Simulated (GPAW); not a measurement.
# Sn (Immm) in GPAW: relaxation of cell and atoms with PBEsol

Aim: the relaxation of cell and atoms of Sn with PBEsol.

All numbers are computed with GPAW 26.7.0; they aren't measurements. Logs are shortened: lines on timing, memory, paths and dates and some standing lists are left out, and cuts for length are marked. The log counts tension as positive stress, the text compression.

### Step 1. Starting point

The structure is orthorhombic, space group Immm (No. 71). The conventional cell has a = 3.453 Å, b = 3.551 Å, c = 4.677 Å, α = 90.00°, β = 90.00°, γ = 90.00°. Sn (site symmetry mmm) has 12 Sn at 3.41 to 3.55 Å as nearest neighbours.

This isn't the form of Sn at room conditions, which is tetragonal (white tin).

### Step 2. Relaxation of cell and atoms, PBEsol, target pressure 30 GPa, at which the enthalpy is minimised

Input file run.py:

```python
from ase import Atoms
from ase.filters import FrechetCellFilter
from ase.io import write
from ase.optimize import BFGS
from ase.units import GPa
from gpaw import GPAW, PW, setup_paths

setup_paths.insert(0, '.')

atoms = Atoms(['Sn'],
              cell=[[-1.726539, 1.775547, 2.338342],
                    [1.726539, -1.775547, 2.338342],
                    [1.726539, 1.775547, -2.338342]],
              scaled_positions=[[0.0, 0.0, 0.0]],
              pbc=True)

calc = GPAW(mode=PW(600),
            xc='PBEsol',
            kpts={'size': (8, 8, 8), 'gamma': True},
            occupations={'name': 'fermi-dirac', 'width': 0.05},
            nbands=14,
            convergence={'density': 1e-05, 'forces': 0.0001},
            maxiter=150,
            txt='gpaw.txt')
atoms.calc = calc
opt = BFGS(FrechetCellFilter(atoms, scalar_pressure=30 * GPa), trajectory='relax.traj', logfile='-')
done = opt.run(fmax=0.02, steps=60)
calc.write('gs.gpw')
write('result.traj', atoms)
print('Converged:', done)
print('Cell:', atoms.cell.cellpar().round(4))
print('Volume:', round(atoms.get_volume(), 4))
print(atoms.get_scaled_positions().round(5))
```

Potentials or basis: PAW data sets generated in the run's folder for this functional, pw.

Launch:

```bash
> gpaw-setup -f PBEsol Sn
> OMP_NUM_THREADS=1 python run.py
```

gpaw.txt:

```text
__  _  _
 | _ |_)|_||  |
 |__||  | ||/\| - 26.7.0

Input parameters:
  mode=PW(ecut=600.0),
  convergence={'density': 1e-05, 'forces': 0.0001},
  kpts=MonkhorstPack(size=(8, 8, 8), gamma=True),
  maxiter=150,
  nbands=14,
  occupations=Occupations(name='fermi-dirac', width=0.05),
  xc=XC(name='PBEsol')

Diagonalizing LCAO Hamiltonian
Converting LCAO to pw mode

       Sn

Atoms  # Å, Bohr magnetons
|   | symbol |        x |        y |        z |    initial magnetic moments |
|---|--------|----------|----------|----------|-----------------------------|
| 0 |     Sn | 0.000000 | 0.000000 | 0.000000 | ( 0.0000,  0.0000,  0.0000) |

Unit cell  # Å
| periodic |         x |         y |         z |  lengths |     angles |
|----------|-----------|-----------|-----------|----------|------------|
|      yes | -1.726539 |  1.775547 |  2.338342 | 3.406075 | 119.084898 |
|      yes |  1.726539 | -1.775547 |  2.338342 | 3.406075 | 117.162588 |
|      yes |  1.726539 |  1.775547 | -2.338342 | 3.406075 |  93.289317 |
[... 172 lines left out ...]
No gap
No difference between direct/indirect transitions

Stress tensor  # eV/Ang^3
|        x |        y |        z |
|----------|----------|----------|
| 0.024658 | 0.000000 | 0.000000 |
| 0.000000 | 0.021101 | 0.000000 |
| 0.000000 | 0.000000 | 0.027852 |

Forces  # eV/Ang
|       x |       y |        z |
|---------|---------|----------|
| 0.00000 | 0.00000 | -0.00000 |  # Sn   0

Interpolating wave functions to new cell

       Sn
[... 405 lines left out ...]
       Sn

Atoms  # Å, Bohr magnetons
|   | symbol |        x |        y |        z |    initial magnetic moments |
|---|--------|----------|----------|----------|-----------------------------|
| 0 |     Sn | 0.000000 | 0.000000 | 0.000000 | ( 0.0000,  0.0000,  0.0000) |

Unit cell  # Å
| periodic |         x |         y |         z |  lengths |     angles |
|----------|-----------|-----------|-----------|----------|------------|
|      yes | -1.532250 |  1.594762 |  2.051175 | 3.016352 | 118.941088 |
|      yes |  1.532250 | -1.594762 |  2.051175 | 3.016352 | 116.163913 |
|      yes |  1.532250 |  1.594762 | -2.051175 | 3.016352 |  94.309800 |
[... 175 lines left out ...]
Stress tensor  # eV/Ang^3
|         x |         y |         z |
|-----------|-----------|-----------|
| -0.186931 | -0.000000 |  0.000000 |
| -0.000000 | -0.202900 |  0.000000 |
|  0.000000 |  0.000000 | -0.167889 |

Forces  # eV/Ang
|       x |       y |        z |
|---------|---------|----------|
| 0.00000 | 0.00000 | -0.00000 |  # Sn   0

Interpolating wave functions to new cell

       Sn
[... 186 lines left out ...]
Stress tensor  # eV/Ang^3
|         x |         y |         z |
|-----------|-----------|-----------|
| -0.188814 | -0.000000 |  0.000000 |
| -0.000000 | -0.194265 |  0.000000 |
|  0.000000 |  0.000000 | -0.169371 |

Forces  # eV/Ang
|       x |        y |       z |
|---------|----------|---------|
| 0.00000 | -0.00000 | 0.00000 |  # Sn   0

Interpolating wave functions to new cell

       Sn
[... 401 lines left out ...]
       Sn

Atoms  # Å, Bohr magnetons
|   | symbol |         x |        y |         z |    initial magnetic moments |
|---|--------|-----------|----------|-----------|-----------------------------|
| 0 |     Sn | -0.000000 | 0.000000 | -0.000000 | ( 0.0000,  0.0000,  0.0000) |

Unit cell  # Å
| periodic |         x |         y |         z |  lengths |     angles |
|----------|-----------|-----------|-----------|----------|------------|
|      yes | -1.594770 |  1.671809 |  1.860043 | 2.966142 | 114.951304 |
|      yes |  1.594770 | -1.671809 |  1.860043 | 2.966142 | 111.385451 |
|      yes |  1.594770 |  1.671809 | -1.860043 | 2.966142 | 102.328234 |
[... 579 lines left out ...]
Stress tensor  # eV/Ang^3
|         x |         y |         z |
|-----------|-----------|-----------|
| -0.253191 | -0.000000 | -0.000000 |
| -0.000000 | -0.254270 | -0.000000 |
| -0.000000 | -0.000000 | -0.288463 |

Forces  # eV/Ang
|       x |       y |        z |
|---------|---------|----------|
| 0.00000 | 0.00000 | -0.00000 |  # Sn   0

Interpolating wave functions to new cell

       Sn
[... 188 lines left out ...]
Stress tensor  # eV/Ang^3
|         x |         y |         z |
|-----------|-----------|-----------|
| -0.177207 | -0.000000 | -0.000000 |
| -0.000000 | -0.178200 |  0.000000 |
| -0.000000 |  0.000000 | -0.209496 |

Forces  # eV/Ang
|       x |       y |        z |
|---------|---------|----------|
| 0.00000 | 0.00000 | -0.00000 |  # Sn   0

Interpolating wave functions to new cell

       Sn

Atoms  # Å, Bohr magnetons
|   | symbol |        x |         y |        z |    initial magnetic moments |
|---|--------|----------|-----------|----------|-----------------------------|
| 0 |     Sn | 0.000000 | -0.000000 | 0.000000 | ( 0.0000,  0.0000,  0.0000) |

Unit cell  # Å
| periodic |         x |         y |         z |  lengths |     angles |
|----------|-----------|-----------|-----------|----------|------------|
|      yes | -1.436398 |  1.666208 |  2.132419 | 3.063772 | 124.082821 |
|      yes |  1.436398 | -1.666208 |  2.132419 | 3.063772 | 114.108880 |
|      yes |  1.436398 |  1.666208 | -2.132419 | 3.063772 |  91.784329 |
[... 190 lines left out ...]
       Sn

Atoms  # Å, Bohr magnetons
|   | symbol |        x |        y |        z |    initial magnetic moments |
|---|--------|----------|----------|----------|-----------------------------|
| 0 |     Sn | 0.000000 | 0.000000 | 0.000000 | ( 0.0000,  0.0000,  0.0000) |

Unit cell  # Å
| periodic |         x |         y |         z |  lengths |     angles |
|----------|-----------|-----------|-----------|----------|------------|
|      yes | -1.626308 |  1.673649 |  1.827534 | 2.964095 | 113.448458 |
|      yes |  1.626308 | -1.673649 |  1.827534 | 2.964095 | 111.245302 |
|      yes |  1.626308 |  1.673649 | -1.827534 | 2.964095 | 103.869687 |
[... 176 lines left out ...]
Stress tensor  # eV/Ang^3
|         x |         y |         z |
|-----------|-----------|-----------|
| -0.183998 | -0.000000 | -0.000000 |
| -0.000000 | -0.172844 | -0.000000 |
| -0.000000 | -0.000000 | -0.182389 |

Forces  # eV/Ang
|       x |       y |        z |
|---------|---------|----------|
| 0.00000 | 0.00000 | -0.00000 |  # Sn   0

Interpolating wave functions to new cell

       Sn
[... 737 lines left out ...]
SCF iterations
|iter     | |      energy | eigst |  dens |force |
|---------|-|-------------|-------|-------|------|
|iter:   1| |   -4.013016 | -4.84 |       |      |
|iter:   2| |   -4.013016 | -7.48c| -4.03 |      |
|iter:   3| |   -4.013016c| -7.66c| -4.06 |      |
|iter:   4| |   -4.013016c| -8.07c| -4.68 |      |
|iter:   5| |   -4.013016c| -8.05c| -5.10c|      |
|iter:   6| |   -4.013016c| -8.63c| -6.06c|-27.19c|

Converged in 6 steps
Energy contributions relative to reference atoms: (reference = -167935.903346)
[... 237 lines left out ...]
Stress tensor  # eV/Ang^3
|         x |         y |         z |
|-----------|-----------|-----------|
| -0.190355 | -0.000000 | -0.000000 |
| -0.000000 | -0.179131 |  0.000000 |
| -0.000000 |  0.000000 | -0.190746 |

Forces  # eV/Ang
|       x |        y |        z |
|---------|----------|----------|
| 0.00000 | -0.00000 | -0.00000 |  # Sn   0

Interpolating wave functions to new cell

       Sn
[... 387 lines left out ...]
Stress tensor  # eV/Ang^3
|         x |         y |         z |
|-----------|-----------|-----------|
| -0.191034 |  0.000000 | -0.000000 |
|  0.000000 | -0.185774 | -0.000000 |
| -0.000000 | -0.000000 | -0.192504 |

Forces  # eV/Ang
|        x |        y |       z |
|----------|----------|---------|
| -0.00000 | -0.00000 | 0.00000 |  # Sn   0

Interpolating wave functions to new cell

       Sn
[... 387 lines left out ...]
Stress tensor  # eV/Ang^3
|         x |         y |         z |
|-----------|-----------|-----------|
| -0.187248 |  0.000000 | -0.000000 |
|  0.000000 | -0.186685 | -0.000000 |
| -0.000000 | -0.000000 | -0.187499 |

Forces  # eV/Ang
|        x |       y |        z |
|----------|---------|----------|
| -0.00000 | 0.00000 | -0.00000 |  # Sn   0

# Writing to gs.gpw (mode='')
```

Wall time 3.2 min (1 thread of Intel Xeon 6975P-C (Granite Rapids), shared host); peak memory 0.24 GiB.

What came out:

- Free energy: -4.0087 eV
- Relaxed volume: 19.77 Å³/atom
- Relaxed cell: a = 2.957 Å, b = 2.957 Å, c = 2.957 Å, α = 112.51°, β = 112.04°, γ = 104.00°
- Space group after relaxing (to 0.05 Å): I4/mmm (No. 139)
- Energy change on relaxing (the enthalpy is what falls): +414.5 meV/atom
- Ionic steps: 22
- Pressure after relaxing: 30.0 GPa
- Band gap on the k mesh: none (metal or under the smearing width)

The path:
| step | energy change (eV) | largest force (eV/Å) | pressure (GPa) | volume (Å³) |
| --- | --- | --- | --- | --- |
| 1 | 0.0000 | 0.0000 | -3.93 | 28.67 |
| 2 | 0.1371 | 0.0000 | 15.20 | 22.10 |
| 3 | 0.5567 | 0.0000 | 36.62 | 19.36 |
| 4 | 0.4102 | 0.0000 | 29.79 | 20.05 |
| 5 | 0.4020 | 0.0000 | 29.50 | 20.07 |
| 6 | 0.4059 | 0.0000 | 29.63 | 20.02 |
| 7 | 0.4049 | 0.0000 | 29.67 | 19.96 |
| 8 | 0.4082 | 0.0000 | 29.64 | 19.84 |
| 9 | 0.4169 | 0.0000 | 29.97 | 19.77 |
| 10 | 0.6773 | 0.0000 | 42.51 | 18.70 |
| 11 | 0.4409 | 0.0000 | 30.17 | 19.70 |
| 12 | 0.4193 | 0.0000 | 28.14 | 20.41 |
| 13 | 0.3917 | 0.0000 | 28.80 | 19.90 |
| 14 | 0.4014 | 0.0000 | 29.25 | 19.85 |
| 15 | 0.4054 | 0.0000 | 29.46 | 19.82 |
| 16 | 0.4078 | 0.0000 | 29.59 | 19.81 |
| 17 | 0.4085 | 0.0000 | 29.62 | 19.81 |
| 18 | 0.4146 | 0.0000 | 29.92 | 19.77 |
| 19 | 0.4200 | 0.0000 | 30.20 | 19.74 |
| 20 | 0.4239 | 0.0000 | 30.40 | 19.72 |
| 21 | 0.4211 | 0.0000 | 30.29 | 19.74 |
| 22 | 0.4145 | 0.0000 | 29.98 | 19.77 |

Final structure:
```yaml
crystal:
  lattice:
    - [-1.64276, 1.65269, 1.82057]
    - [1.64276, -1.65269, 1.82057]
    - [1.64276, 1.65269, -1.82057]
  atoms:
    - { symbol: Sn, position: [0.00000, 0.00000, 0.00000] }
```

Levels at points of the mesh, in eV from the Fermi level:
```
           k point  band 4  band 5  band 6  band 7  band 8  band 9  band 10
(0.00, 0.00, 0.00)  -21.46  -21.36  -13.72   10.89   11.27   11.42    11.99
(0.50, 0.00, 0.00)  -21.38  -21.19   -7.01   -6.34    5.62    7.31    10.41
(0.50, 0.00, 0.50)  -21.37  -21.19   -6.94   -6.31    5.51    7.17    10.28
(0.50, 0.50, 0.00)  -21.35  -21.16   -6.07   -5.93    3.87    5.17     8.46
(0.50, 0.50, 0.50)  -21.22  -21.21   -2.35   -0.80   -0.05    0.12     4.01
```

Caveat: the real-space grid changes only in steps as the cell moves; the volume moved by over 15 % at a fixed basis, so the end points are rough.

### Step 3. The reference run

An earlier run on the cell as given: functional PBEsol; potentials or basis PAW data sets generated in the run's folder for this functional; cutoff 600 eV; basis pw; k mesh 11 × 11 × 11; occupations fermi-dirac, width 0.05 eV; no spin polarisation.

* Pressure: -3.8 GPa
* Band gap on the k mesh: none (metal or under the smearing width)
